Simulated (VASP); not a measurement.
Wanted: the native input for a VASP 6.6.1 run.

| Property | Result |
| --- | --- |
| Task | single point |
| Functional | PBE |
| Potentials or basis | VASP PAW PBE potentials, release 64 (La, F) |
| Cutoff | 520 eV |
| k mesh | 8 × 8 × 8 |
| Occupations | fermi-dirac, width 0.05 eV |
| Spin | no spin polarisation |
| Further INCAR settings | ALGO = Normal; EDIFF = 1e-07; NBANDS = 24 |

The structure of LaF3 lies in POSCAR:

```
LaF3
1.0
    0.0000000000      2.9316380000      2.9316380000
    2.9316380000      0.0000000000      2.9316380000
    2.9316380000      2.9316380000      0.0000000000
La F
1 3
Direct
    0.0108570000     -0.0174240000      0.0151080000
    0.7519300000      0.7418980000      0.7475700000
    0.2368610000      0.2626550000      0.2591840000
    0.5034310000      0.4934340000      0.5100770000
```

The cell comes from a database or a generator and needn't be the stable form of this composition.

The cell isn't the ideal one: atoms moved at random, drawn with an rms of 0.05 Å.

The input as run:

INCAR

```
ALGO = Normal ; EDIFF = 1E-7
ENCUT = 520 ; GGA = PE
ISIF = 2 ; ISMEAR = -1
LASPH = T ; LCHARG = F
LREAL = F ; LWAVE = F
NBANDS = 24 ; NELM = 80
PREC = Accurate ; SIGMA = 0.05
```

KPOINTS

```
k-points
0
Gamma
  8 8 8
```

Potentials or basis: VASP PAW PBE potentials, release 64 (La, F).

Command:

```sh
$ cat potpaw_PBE.64/La/POTCAR potpaw_PBE.64/F/POTCAR > POTCAR
$ mpirun -np 1 vasp_std > vasp.out
```

It gave:

```
Pressure               : 0.4 GPa
Largest force          : 0.505 eV/Å
Band gap on the k mesh : 4.92 eV, indirect (least direct gap 4.93 eV)
```

Caveat: spin-orbit coupling is left out, which moves the levels of the heavy elements.

Run time: 2.7 min on 1 thread of AMD EPYC 9R45 96-Core Processor (Zen 5), on a shared host, peak memory 0.39 GiB.
